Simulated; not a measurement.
SiO₂: clamped-ion strain scan

Level of theory: DFT PBEsol, scalar-relativistic, plane waves, PAW. Settings: plane waves to 420 eV, k-mesh 6×6×4 (Γ-centred), Gaussian smearing 0.05 eV. No spin polarisation. Energies are free energies at this smearing, counted from the undisturbed cell; pressure is positive in compression.

The undisturbed cell (relaxed at this level):

```xyz
9
Lattice="4.2847 -2.4737 0.0000 4.2847 2.4737 0.0000 0.0001 0.0000 5.4405" Properties=species:S:1:pos:R:3 pbc="T T T"
Si    2.0151   -1.1628    0.9068
Si    4.2848   -0.1465    2.7203
Si    6.5544   -1.1628    4.5338
O     3.6614    0.7932    3.8875
O     5.4289   -1.0930    3.3666
O     3.1406   -1.0930    2.0740
O     1.7675    0.3013    0.2606
O     4.9081    0.7932    1.5531
O     6.8020    0.3013    5.1800
```

The cell is strained by ε times the Voigt pattern (0, 1, 0, 0, 0, 0) (xx, yy, zz, yz, xz, xy; engineering shear) with fractional coordinates fixed.

```csv
ε,ΔE (meV/atom)
-0.0200,5.5
-0.0150,3.1
-0.0100,1.4
-0.0050,0.3
0.0000,0.0
0.0050,0.3
0.0100,1.3
0.0150,2.9
0.0175,3.9
0.0200,5.1
```

Cost: 10 runs of about 4.4 core-minutes in all, on Intel Xeon Processor @ 2.50GHz (Skylake/Cascade Lake) (shared hosts).